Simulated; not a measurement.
**Al3Ru2: equal strain of all cell vectors**

How does Al3Ru2 answer equal strain of all cell vectors between -4.5 and +4.5 %? At each strain the shape is held and the atoms relax, within the symmetry that is left.

Program: an electronic-structure code. Level of theory: DFT PBEsol, scalar-relativistic, plane waves, PAW. These are calculated values, not measurements.

2 further runs of the same task are left out: 2 set aside as unsound or not needed.

**1. Starting point**

Symmetry: I4/mmm, No. 139, tetragonal system. Conventional cell: a = 3.073 Å, b = 3.073 Å, c = 14.252 Å, α = 90.00°, β = 90.00°, γ = 90.00°. Around Al (site symmetry 4/mmm) lie 8 Ru at 2.64 Å and 2 Al at 2.76 Å. Around Al (site symmetry 4mm) lie 5 Ru at 2.51 to 2.86 Å and 5 Al at 2.70 to 2.76 Å. Around Ru (site symmetry 4mm) lie 9 Al at 2.51 to 2.86 Å.

As a file:

```
CELL_PARAMETERS angstrom
3.07336 0.00000 0.00000
0.00000 3.07336 0.00000
0.00000 0.00000 14.25166
ATOMIC_POSITIONS crystal
Al 0.00000 0.00000 0.00000
Al 0.50000 0.50000 0.30626
Al 0.00000 0.00000 0.19374
Al 0.50000 0.50000 0.50000
Al 0.00000 0.00000 0.80626
Al 0.50000 0.50000 0.69374
Ru 0.50000 0.50000 0.10566
Ru 0.00000 0.00000 0.39434
Ru 0.00000 0.00000 0.60566
Ru 0.50000 0.50000 0.89434
```

It goes back to an entry of the Materials Project, which need not be the stable form.

**2. Reference cell for the strains**

The input, input.yaml:

```yaml
crystal:
  lattice:
    - [3.0733627982, 0.0, 0.0]
    - [0.0, 3.0733627982, 0.0]
    - [0.0, 0.0, 14.2516646835]
  atoms:
    - { symbol: Al, position: [0.0, 0.0, 0.0] }
    - { symbol: Al, position: [0.5, 0.5, 0.3062567814] }
    - { symbol: Al, position: [0.0, 0.0, 0.1937432186] }
    - { symbol: Al, position: [0.5, 0.5, 0.5] }
    - { symbol: Al, position: [0.0, 0.0, 0.8062567814] }
    - { symbol: Al, position: [0.5, 0.5, 0.6937432186] }
    - { symbol: Ru, position: [0.5, 0.5, 0.1056584131] }
    - { symbol: Ru, position: [0.0, 0.0, 0.3943415869] }
    - { symbol: Ru, position: [0.0, 0.0, 0.6056584131] }
    - { symbol: Ru, position: [0.5, 0.5, 0.8943415869] }
basis:
  ecutwfc: 420
kpoints:
  mp_grid: { grid: [12, 12, 4] }
hamiltonian:
  xc: pbesol
scf:
  occupations: { method: gaussian, width: 0.1 }
output:
  forces: true
  stress: true
  eigenvalues: true
```

Run with:

```console
$ dft run input.yaml --threads 1 --pin off --max-ram 2560MiB --backend cpu --events-out ev --progress --plain --runs-dir out
```

Log, shortened:

```text
Warning: RAYON_NUM_THREADS=1 ignored (pool sized by the plan → 1); use --threads N
[...]
Pseudopotentials: kind: paw
Pseudopotential: Al, paw, valence charge 3, recommended cutoff 420 eV (normal), Al.paw
Pseudopotential: Ru, paw, valence charge 16, recommended cutoff 420 eV (normal), Ru.paw
Functional definition: PBEsol
[...]
Crystal: 10 atoms, lattice volume = 134.615 Å³
Basis set: ecut = 420 eV, 2615 PW (Γ), exchange–correlation on 48×48×192 points (8 copies of the dense FFT grid, shifted against one another)
Bands: 51, of which v1, the nominal top of the filled ones, is band 41 counted from 1 (40 counted from 0)
Symmetry: 32 space group operations
Space group: I4/mmm (ITA 139), of the structure as read, at distance tolerance 5.1e-5 Å
k-points: 84 of 576
[...]
SCF iter   1: F=—  HF=-26420.026699 eV  |F-HF|=—  |Δ(HF+E_count)|=         —  Δρ=4.38e-3  dr2=5.67e-2  ethr=1.77e-3  ⟨swp⟩=6.7  Hψ=16323  notcnv=0  defer=41
[...]
SCF iter   6: F=-26420.017394 eV  HF=-26420.017394 eV  |F-HF|=1.90e-8  |Δ(HF+E_count)|=   5.76e-7  Δρ=5.72e-6  dr2=3.41e-8  ethr=1.22e-10  ⟨swp⟩=9.3  Hψ=21728  notcnv=0
[...]
SCF converged after 6 iterations
Free energy (F): -26420.017394 eV
[...]
E sigma→0 (E₀):  -26420.008829 eV
Entropy (-TS):   -0.017130 eV (-1.713 meV/atom)
Fermi energy:    14.747560 eV
[...]
--- Forces (eV/Å), atoms counted from 1 ---
  atom   1  Al     0.00000000     0.00000000    -0.00000000
  atom   2  Al     0.00000000     0.00000000    -0.03939476
  atom   3  Al    -0.00000000     0.00000000     0.03939476
  atom   4  Al    -0.00000000     0.00000000    -0.00000000
  atom   5  Al     0.00000000     0.00000000    -0.03939476
  atom   6  Al    -0.00000000     0.00000000     0.03939476
  atom   7  Ru     0.00000000    -0.00000000    -0.04911064
  atom   8  Ru     0.00000000    -0.00000000     0.04911064
[...]
--- Stress (GPa, compression-positive) ---
       -0.067082       0.000000       0.000000
       -0.000000      -0.067082       0.000000
        0.000000       0.000000       0.278024
  P = ⅓ Tr σ = 0.0480 GPa (0.480 kbar)
--- Band table (eV; the first three rows and the last of 84) ---
[...]
```

Run time: 13 s. Hardware: 1 thread of Intel Xeon 6975P-C (Granite Rapids), shared host; peak memory 0.69 GiB.

**3. Changing settings: mp_grid.grid [4, 4, 1], occupations.method methfessel_paxton, occupations.width 0.15, preconditioner none**

Edit input.yaml of step 2 so:

```diff
@@ -19,3 +19,3 @@
 kpoints:
-  mp_grid: { grid: [12, 12, 4] }
+  mp_grid: { grid: [4, 4, 1] }
 hamiltonian:
@@ -23,6 +23,7 @@
 scf:
-  occupations: { method: gaussian, width: 0.1 }
+  occupations: { method: methfessel_paxton, width: 0.15 }
+  mixing: { preconditioner: none }
 output:
   forces: true
+  eigenvalues: true
   stress: true
-  eigenvalues: true
```

Run with:

```console
$ dft run input.yaml --threads 1 --pin off --max-ram 2560MiB --backend cpu --events-out ev --progress --plain --runs-dir out
```

Log:

```text
Warning: RAYON_NUM_THREADS=1 ignored (pool sized by the plan → 1); use --threads N
Engine: dft, x86_64-unknown-linux-gnu
[... 4 set-up lines as earlier in the session ...]
  exchange = pbesol_x
  correlation = pbesol_c
Crystal: 10 atoms, lattice volume = 134.615 Å³
Basis set: ecut = 420 eV, 2615 PW (Γ), exchange–correlation on 48×48×192 points (8 copies of the dense FFT grid, shifted against one another)
Bands: 51, of which v1, the nominal top of the filled ones, is band 41 counted from 1 (40 counted from 0)
[... 2 set-up lines as earlier in the session ...]
k-points: 6 of 16
Non-local potential: Al, projectors of the file, l = 0: 2, l = 1: 2, l = 2: 1
Non-local potential: Ru, projectors of the file, l = 0: 3, l = 1: 2, l = 2: 2, l = 3: 1
PAW form: soft (Blöchl's): semilocal exchange-correlation on the pseudo side does not see the compensation charge
PAW frozen core: Al, regenerated for the run's functional, and the local potential with it (the file was generated under x = pbe(κ = 0.804, μ = 0.2195149727645171), c = pbe(β = 0.06672455060314922))
PAW frozen core: Ru, regenerated for the run's functional, and the local potential with it (the file was generated under x = pbe(κ = 0.804, μ = 0.2195149727645171), c = pbe(β = 0.06672455060314922))
PAW one-centre angular grid: Al, 110 points (default); XC on 64 Gauss nodes
PAW one-centre angular grid: Ru, 590 points (default); XC on 64 Gauss nodes
Initial density: superposition of atomic densities (neutral atoms: chi_scale 0, normalization atom), corrected by the library's trained network
Initial wavefunctions: pseudopotential atomic-orbital guess
Functional: x = pbesol(κ = 0.804, μ = 0.12345679012345678), c = pbesol(β = 0.046)
SCF iter   1: F=—  HF=-26419.908754 eV  |F-HF|=—  |Δ(HF+E_count)|=         —  Δρ=5.94e-3  dr2=8.11e-2  ethr=1.77e-3  ⟨swp⟩=6.2  Hψ=1131  notcnv=0
SCF iter   2: F=—  HF=-26419.961310 eV  |F-HF|=—  |Δ(HF+E_count)|=   5.26e-2  S|Δr|=    0.00e0  Δρ=8.50e-3  dr2=5.08e-1  ethr=9.89e-5  ⟨swp⟩=2.8  Hψ=637  notcnv=0  defer=21
SCF iter   3: F=—  HF=-26419.897373 eV  |F-HF|=—  |Δ(HF+E_count)|=   6.39e-2  S|Δr|=    0.00e0  Δρ=1.67e-3  dr2=5.44e-3  ethr=9.89e-5  ⟨swp⟩=2.2  Hψ=437  notcnv=0  defer=21
SCF iter   4: F=—  HF=-26419.896831 eV  |F-HF|=—  |Δ(HF+E_count)|=   5.42e-4  S|Δr|=    0.00e0  Δρ=9.32e-4  dr2=1.62e-3  ethr=6.64e-6  ⟨swp⟩=2.0  Hψ=429  notcnv=0  defer=3
automatic band count: iteration 4 solves 48 bands in place of 51: the levels show a gap, and the empty bands left out lie too high to hold charge; the band table lists the bands solved (type scf.n_extra_bands for more)
SCF iter   5: F=—  HF=-26419.896496 eV  |F-HF|=—  |Δ(HF+E_count)|=   3.35e-4  S|Δr|=    0.00e0  Δρ=2.74e-4  dr2=3.40e-5  ethr=1.98e-6  ⟨swp⟩=2.0  Hψ=407  notcnv=0  defer=3
SCF iter   6: F=—  HF=-26419.896484 eV  |F-HF|=—  |Δ(HF+E_count)|=   1.25e-5  S|Δr|=    0.00e0  Δρ=5.33e-5  dr2=2.43e-6  ethr=4.14e-8  ⟨swp⟩=2.0  Hψ=531  notcnv=0
SCF iter   7: F=—  HF=-26419.896484 eV  |F-HF|=—  |Δ(HF+E_count)|=   3.90e-7  S|Δr|=    0.00e0  Δρ=1.31e-5  dr2=1.52e-7  ethr=2.97e-9  ⟨swp⟩=2.5  Hψ=416  notcnv=0
SCF iter   8: F=-26419.896484 eV  HF=-26419.896484 eV  |F-HF|=2.04e-9  |Δ(HF+E_count)|=   1.48e-8  S|Δr|=    0.00e0  Δρ=2.78e-6  dr2=4.64e-9  ethr=1.22e-10  ⟨swp⟩=8.7  Hψ=1043  notcnv=0
SCF 1 converged in 8 iterations: F = -26419.896484 eV  dr2 = 4.64e-9
SCF converged after 8 iterations
Stability not checked: this state was not tested for a lower state beside it, because cold or Methfessel-Paxton smearing, or corrected tetrahedra, fill the levels in a way that the test cannot read (fill_not_monotonic; see scf.lower_state_search)
Free energy (F): -26419.896484 eV
Harris-Foulkes:  -26419.896484 eV  (|F-HF|=2.04e-9)
Internal energy: -26419.865583 eV  (E = F + TS)
E sigma→0 (E₀):  -26419.888758 eV
Entropy (-TS):   -0.030901 eV (-3.090 meV/atom)
Fermi energy:    15.064284 eV
--- Per-component energies (eV) ---
  E_band       = -532.847148
  E_kinetic    = 2224.535730
  E_local      = -8160.645868  (includes V_loc(G=0)·N_el)
  E_nonlocal   = 1445.868835
  E_hartree    = 3009.445718
  E_xc         = -1005.086310
  E_vxc        = -1143.674372  (∫ρ·V_xc dr)
  E_paw        = -16331.103174  (= ΣΔE_a)
  E_vpaw       = -917.817292  (= ΣTr[D̂ρ^β])
  E_aug_tail   = -0.000770  (compensation charges beyond the density's cutoff)
  E_ewald      = -7604.007762
  E_core_change = 1.128018  (= ΣΔE_core)
  E_smearing   = -0.030901  (= −TS)
  E_closure    = -0.000000  (closes the sum)
  Σ components = -26419.896484   (vs F -26419.896484, Δ=0.00e0)
--- Forces (eV/Å), atoms counted from 1 ---
  atom   1  Al    -0.00000000    -0.00000000     0.00000000
  atom   2  Al     0.00000000    -0.00000000    -0.04108433
  atom   3  Al     0.00000000     0.00000000     0.04108433
  atom   4  Al    -0.00000000     0.00000000     0.00000000
  atom   5  Al     0.00000000     0.00000000    -0.04108433
  atom   6  Al    -0.00000000    -0.00000000     0.04108433
  atom   7  Ru     0.00000000     0.00000000    -0.23971338
  atom   8  Ru     0.00000000     0.00000000     0.23971338
  atom   9  Ru     0.00000000     0.00000000    -0.23971338
  atom  10  Ru     0.00000000     0.00000000     0.23971338
  max |Σ_I F_I| component: 1.55e-25 eV/Å
--- Stress (GPa, compression-positive) ---
       -0.536437       0.000000       0.000000
       -0.000000      -0.536437       0.000000
        0.000000       0.000000       1.416572
  P = ⅓ Tr σ = 0.1146 GPa (1.146 kbar)
--- Band table (eV; the first three rows and the last of 6) ---
  k-point 0: bands = ["-57.1026", "-57.1026", "-57.0955", "-57.0955", "-27.1675", "-27.1658", "-27.1382", "-27.1382", "-27.1381", "-27.1381", "-27.1300", "-27.1300", "-27.1299", "-27.1299", "-27.0714", "-27.0697", "4.3819", "4.8624", "5.6375", "7.3401", "7.5096", "9.4085", "10.6566", "11.0030", "11.1075", "11.1987", "11.4661", "11.5754", "12.7857", "13.1198", "13.1198", "13.2357", "13.3360", "13.3360", "13.8671", "13.8671", "14.2034", "14.2034", "14.4660", "14.4818", "14.5891", "14.6058", "17.1302", "18.1421", "19.0803", "19.0803", "19.3916", "20.1868"]
[... 3 lines left out ...]
```

It took 1.8 s on 1 thread of Intel Xeon 6975P-C (Granite Rapids), shared host; peak memory 0.42 GiB.

| run | ending | energy change | pressure (GPa) | gap (eV) | force (eV/Å) | cycles | time |
| --- | --- | --- | --- | --- | --- | --- | --- |
| step 2 | converged | 0 | 0.0 | 0.00 | 0.05 | 6 | 13 s |
| variant | converged | +12.0 meV/atom (σ→0) | 0.1 | 0.00 | 0.24 | 8 | 1.8 s |

Changing the k-point mesh, smearing and mixing moves the energy by +12.0 meV/atom (σ→0 values), and the largest force goes from 0.05 to 0.24 eV/Å. More than one kind of setting changed, and this run alone doesn't tell their shares apart. Cost: 8 SCF cycles against 6, 1.8 s against 13 s. The variant is not converged in its settings.

This 10-atom setting of the relaxed crystal is the reference for all strained cells.

**4. The cell strained by -1.5 %**

Edit input.yaml of step 2 so:

```diff
@@ -2,5 +2,5 @@
   lattice:
-    - [3.0733627982, 0.0, 0.0]
-    - [0.0, 3.0733627982, 0.0]
-    - [0.0, 0.0, 14.2516646835]
+    - [3.0272623562, 0.0, 0.0]
+    - [0.0, 3.0272623562, 0.0]
+    - [0.0, 0.0, 14.0378897133]
   atoms:
@@ -28 +28,5 @@
   eigenvalues: true
+relax:
+  adjacent_minimum: "off"
+  f_tol: 0.008
+  max_steps: 40
```

Run with:

```console
$ dft run input.yaml --threads 1 --pin off --max-ram 2560MiB --backend cpu --events-out ev --progress --plain --runs-dir out
```

Log, shortened:

```text
Warning: output.stress: scf.convergence.dr2_threshold = 6.4e-8 eV (the default of a walk held to its f_tol) is looser than the 1e-9 eV advised for a printed stress (1e-10 eV for each atom of the cell: 10). What an SCF threshold leaves in a stress goes as its square root, and in the free [...]
Warning: RAYON_NUM_THREADS=1 ignored (pool sized by the plan → 1); use --threads N
[...]
[... 4 set-up lines as earlier in the session ...]
[...]
Crystal: 10 atoms, lattice volume = 128.648 Å³
Basis set: ecut = 420 eV, 2471 PW (Γ), exchange–correlation on 48×48×192 points (8 copies of the dense FFT grid, shifted against one another)
Bands: 51, of which v1, the nominal top of the filled ones, is band 41 counted from 1 (40 counted from 0)
[... 1 set-up line as earlier in the session ...]
Space group: I4/mmm (ITA 139), of the structure as read, at distance tolerance 5.0e-5 Å
[...]
        0.000000       0.000000       9.288335
  P = ⅓ Tr σ = 9.5480 GPa (95.480 kbar)
--- Band table (eV; the first three rows and the last of 84) ---
[...]
--- Relaxed structure (4 steps of the walk, 4 accepted, 0 SCFs on fresh bases) ---
  F+E_penalty+E_count = -26419.84728273 eV   max|allowed force component| = 4.783e-3 eV/Å
  atoms:
    - { symbol: Al, position: [-2.9821652543017108e-36, 9.94055084767237e-37, 1.8536156552789423e-20] }
    - { symbol: Al, position: [0.5000000000000001, 0.5000000000000001, 0.3052496606249833] }
    - { symbol: Al, position: [-2.9821652543017108e-36, 1.988110169534474e-36, 0.19475033937501657] }
    - { symbol: Al, position: [0.5000000000000001, 0.5000000000000001, 0.5] }
    - { symbol: Al, position: [3.081570762778434e-35, 1.0934605932439607e-35, 0.8052496606249833] }
    - { symbol: Al, position: [0.5000000000000001, 0.5000000000000001, 0.6947503393750166] }
    - { symbol: Ru, position: [0.5000000000000001, 0.5000000000000001, 0.10545044852274917] }
    - { symbol: Ru, position: [-2.9821652543017108e-36, 9.94055084767237e-37, 0.39454955147725085] }
    - { symbol: Ru, position: [-2.9821652543017108e-36, 9.94055084767237e-37, 0.6054504485227491] }
    - { symbol: Ru, position: [0.5000000000000001, 0.5000000000000001, 0.8945495514772508] }
```

Wall time 49 s (1 thread of Intel Xeon 6975P-C (Granite Rapids), shared host); peak memory 0.69 GiB.

Relaxation path:

```csv
step,energy from step 1 (eV/cell),largest force component (eV/Å)
1,0.0000,0.2551
2,-0.0078,0.0481
3,-0.0080,0.0048
4,-0.0080,0.0048
```

Step 1 is the start.

**5. Variant: mp_grid.grid [15, 15, 5], occupations.method tetrahedron, accuracy low, ecutwfc left out, width left out**

The input, input.yaml:

```yaml
crystal:
  lattice:
    - [3.0272623562, 0.0, 0.0]
    - [0.0, 3.0272623562, 0.0]
    - [0.0, 0.0, 14.0378897133]
  atoms:
    - { symbol: Al, position: [0.0, 0.0, 0.0] }
    - { symbol: Al, position: [0.5, 0.5, 0.3052496606] }
    - { symbol: Al, position: [0.0, 0.0, 0.1947503394] }
    - { symbol: Al, position: [0.5, 0.5, 0.5] }
    - { symbol: Al, position: [0.0, 0.0, 0.8052496606] }
    - { symbol: Al, position: [0.5, 0.5, 0.6947503394] }
    - { symbol: Ru, position: [0.5, 0.5, 0.1054504485] }
    - { symbol: Ru, position: [0.0, 0.0, 0.3945495515] }
    - { symbol: Ru, position: [0.0, 0.0, 0.6054504485] }
    - { symbol: Ru, position: [0.5, 0.5, 0.8945495515] }
kpoints:
  mp_grid: { grid: [15, 15, 5] }
hamiltonian:
  xc: pbesol
scf:
  occupations: { method: tetrahedron }
output:
  forces: true
  eigenvalues: true
  stress: true
accuracy: low
```

Run with:

```console
$ dft run input.yaml --threads 1 --pin off --max-ram 2560MiB --backend cpu --events-out ev --progress --plain --runs-dir out
```

Log, shortened:

```text
Warning: output.forces, output.stress, relax.cell or npt_langevin: where a Kohn–Sham band that disperses or a degenerate level is filled in part under the method tetrahedron, the forces or the stress that this run publishes need not agree with its energy (scf.occupations.method in the [...]
Warning: RAYON_NUM_THREADS=1 ignored (pool sized by the plan → 1); use --threads N
[...]
[... 4 set-up lines as earlier in the session ...]
[...]
Crystal: 10 atoms, lattice volume = 128.648 Å³
Basis set: ecut = 420 eV, 2471 PW (Γ), exchange–correlation on 48×48×192 points (8 copies of the dense FFT grid, shifted against one another)
Bands: 51, of which v1, the nominal top of the filled ones, is band 41 counted from 1 (40 counted from 0)
[... 2 set-up lines as earlier in the session ...]
[...]
SCF converged after 7 iterations
Stability not checked: this state was not tested for a lower state beside it, because cold or Methfessel-Paxton smearing, or corrected tetrahedra, fill the levels in a way that the test cannot read (fill_not_monotonic; see scf.lower_state_search)
Free energy (F): -26419.849804 eV
[...]
E sigma→0 (E₀):  -26419.849804 eV
Entropy (-TS):   -0.000053 eV (-0.005 meV/atom)
Fermi energy:    15.544443 eV
[...]
--- Forces (eV/Å), atoms counted from 1 ---
  atom   1  Al     0.00000000    -0.00000000     0.00000000
  atom   2  Al     0.00000000    -0.00000000     0.04595283
  atom   3  Al     0.00000000     0.00000000    -0.04595283
  atom   4  Al     0.00000000    -0.00000000     0.00000000
  atom   5  Al     0.00000000    -0.00000000     0.04595283
  atom   6  Al     0.00000000     0.00000000    -0.04595283
  atom   7  Ru     0.00000000     0.00000000     0.05586389
  atom   8  Ru     0.00000000    -0.00000000    -0.05586389
[...]
--- Stress (GPa, compression-positive) ---
        9.771220       0.000000       0.000000
        0.000000       9.771220       0.000000
        0.000000       0.000000       8.940094
  P = ⅓ Tr σ = 9.4942 GPa (94.942 kbar)
--- Band table (eV; the first three rows and the last of 108) ---
[...]
```

Wall time 16 s (1 thread of Intel Xeon 6975P-C (Granite Rapids), shared host); peak memory 0.74 GiB.

| run | ending | energy change | pressure (GPa) | gap (eV) | force (eV/Å) | cycles | time |
| --- | --- | --- | --- | --- | --- | --- | --- |
| step 4 | converged | 0 | 9.5 | 0.00 | 0.00 | - | 49 s |
| variant | converged | -1.1 meV/atom (σ→0) | 9.5 | 0.00 | 0.06 | 7 | 16 s |

Changing the k-point mesh, smearing and accuracy level moves the energy by -1.1 meV/atom (σ→0 values), and the largest force goes from 0.00 to 0.06 eV/Å. More than one kind of setting changed, and this run alone doesn't tell their shares apart.

The cell is held at each strain. Atoms start from the nearest strain of the same sign that is done.

**6. The cell strained by +1.5 %**

Edit input.yaml of step 4 so:

```diff
@@ -2,5 +2,5 @@
   lattice:
-    - [3.0272623562, 0.0, 0.0]
-    - [0.0, 3.0272623562, 0.0]
-    - [0.0, 0.0, 14.0378897133]
+    - [3.1194632402, 0.0, 0.0]
+    - [0.0, 3.1194632402, 0.0]
+    - [0.0, 0.0, 14.4654396538]
   atoms:
```

Run with:

```console
$ dft run input.yaml --threads 1 --pin off --max-ram 2560MiB --backend cpu --events-out ev --progress --plain --runs-dir out
```

Log, shortened:

```text
Warning: output.stress: scf.convergence.dr2_threshold = 6.4e-8 eV (the default of a walk held to its f_tol) is looser than the 1e-9 eV advised for a printed stress (1e-10 eV for each atom of the cell: 10). What an SCF threshold leaves in a stress goes as its square root, and in the free [...]
Warning: RAYON_NUM_THREADS=1 ignored (pool sized by the plan → 1); use --threads N
[...]
[... 4 set-up lines as earlier in the session ...]
[...]
Crystal: 10 atoms, lattice volume = 140.764 Å³
Basis set: ecut = 420 eV, 2777 PW (Γ), exchange–correlation on 48×48×200 points (8 copies of the dense FFT grid, shifted against one another)
Bands: 51, of which v1, the nominal top of the filled ones, is band 41 counted from 1 (40 counted from 0)
[... 1 set-up line as earlier in the session ...]
Space group: I4/mmm (ITA 139), of the structure as read, at distance tolerance 5.2e-5 Å
[...]
  P = ⅓ Tr σ = -7.7236 GPa (-77.236 kbar)
--- Band table (eV; the first three rows and the last of 84) ---
[...]
--- Relaxed structure (3 steps of the walk, 3 accepted, 0 SCFs on fresh bases) ---
  F+E_penalty+E_count = -26419.86317909 eV   max|allowed force component| = 3.270e-4 eV/Å
  atoms:
    - { symbol: Al, position: [8.348290061943957e-34, 1.8159990803801128e-35, 9.368900967008372e-23] }
    - { symbol: Al, position: [0.49999999999999994, 0.49999999999999994, 0.30712836757734907] }
    - { symbol: Al, position: [-4.45775922997955e-34, 2.7806732266643697e-35, 0.19287163242265098] }
    - { symbol: Al, position: [0.49999999999999994, 0.49999999999999994, 0.5] }
    - { symbol: Al, position: [-4.0960064251229535e-34, 3.576529397348881e-35, 0.8071283675773491] }
    - { symbol: Al, position: [0.49999999999999994, 0.49999999999999994, 0.692871632422651] }
    - { symbol: Ru, position: [0.49999999999999994, 0.49999999999999994, 0.10550243619197028] }
    - { symbol: Ru, position: [3.0049599656754593e-35, -1.3674256023579335e-35, 0.3944975638080297] }
    - { symbol: Ru, position: [-8.778534731186734e-36, -3.296773894926447e-35, 0.6055024361919704] }
    - { symbol: Ru, position: [0.49999999999999994, 0.49999999999999994, 0.8944975638080298] }
```

Wall time 41 s (1 thread of Intel Xeon 6975P-C (Granite Rapids), shared host); peak memory 0.73 GiB.

Step by step:

| step | energy from step 1 (eV/cell) | largest force component (eV/Å) |
| --- | --- | --- |
| 1 | 0.0000 | 0.1478 |
| 2 | -0.0035 | 0.0147 |
| 3 | -0.0036 | 0.0003 |

Step 1 is the start.

(Part 1 of 2 ends here.)
